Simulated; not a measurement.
Runs of the program on Pa. The structure is tetragonal, space group I4/mmm (No. 139). The conventional cell has a = 3.925 Å, b = 3.925 Å, c = 3.238 Å, α = 90.00°, β = 90.00°, γ = 90.00°. Pa (site symmetry 4/mmm) has 10 Pa at 3.21 to 3.24 Å as nearest neighbours.

```csv
task,level,potentials or basis,spin,U,cell,k mesh,cutoff (eV),smearing,double counting,hubbard projectors,other keys,gap on the mesh (eV),pressure (GPa)
density of states,RPBE+U,NC,off,Pa f U = 4.0 eV,as given,11 × 11 × 11,1800,gaussian 0.15 eV,fll,ortho-atomic (the default),"hamiltonian.hubbard = {"sites": [{"species": "Pa", "l": "f", "u_eff": ",none,12.6
single point,revPBE+D3(BJ)-ATM+U,NC,"SOC, no magnetisation",Pa f U = 8 eV,as given,11 × 11 × 11,1150,fermi-dirac 0.15 eV,fll,all-electron-ortho-atomic,-,none,(a)
density of states,LDA+U,built-in PAW earlier set,off,Pa f U = 3.0 eV,as given,7 × 7 × 7,710,gaussian 0.025 eV,amf,ortho-atomic (the default),"hamiltonian.hubbard = {"sites": [{"species": "Pa", "l": "f", "u_eff": ",none,-9.2
single point,PBE,built-in PAW,off,-,cell strained at random at fixed volume,11 × 11 × 11,420,fermi-dirac 0.05 eV,-,-,-,none,-0.6
density of states,r2SCAN0+D3(BJ)-ATM,built-in PAW,off,-,cell strained at random at fixed volume,7 × 8 × 7,500,cold 0.1 eV,-,-,-,none,-3.8
```

Problem. Fill in the values left out.

Solution. (a) 21.4.

Caveats: the magnetic or orbital state may not be the lowest (some runs); spin-orbit coupling is left out, which moves the levels of the heavy elements (some runs); U without spin polarisation on a metal has little footing (some runs); the U is typed as a test and isn't derived for this compound (some runs); the potentials were made for another functional, which shifts forces and pressure (some runs); pairwise dispersion overbinds metals, which lowers pressure and volume (some runs); the PAW data sets come from PBE, with cores solved anew for the run's functional, which leaves a small shift of forces and pressure (some runs).

A k mesh can miss the band edges, and rows without SOC leave out spin-orbit coupling on Pa.

A gap of «none» marks a metal or a gap under the smearing width.

The runs don't all hold the same shells in valence.

Time and hardware: 5 timed runs behind this took 2.9 s to 4.4 min of wall time each (median 41 s), on 1 to 2 threads of various Arm Neoverse and Intel Xeon processors. For example: PBE single point, 10 s on one thread. Launch command of the longest: `dft run input.yaml --threads 2 --pin off --max-ram 5120MiB --backend cpu --events-out ev --progress --plain --runs-dir out`. The hosts were shared, and the program was a development build.
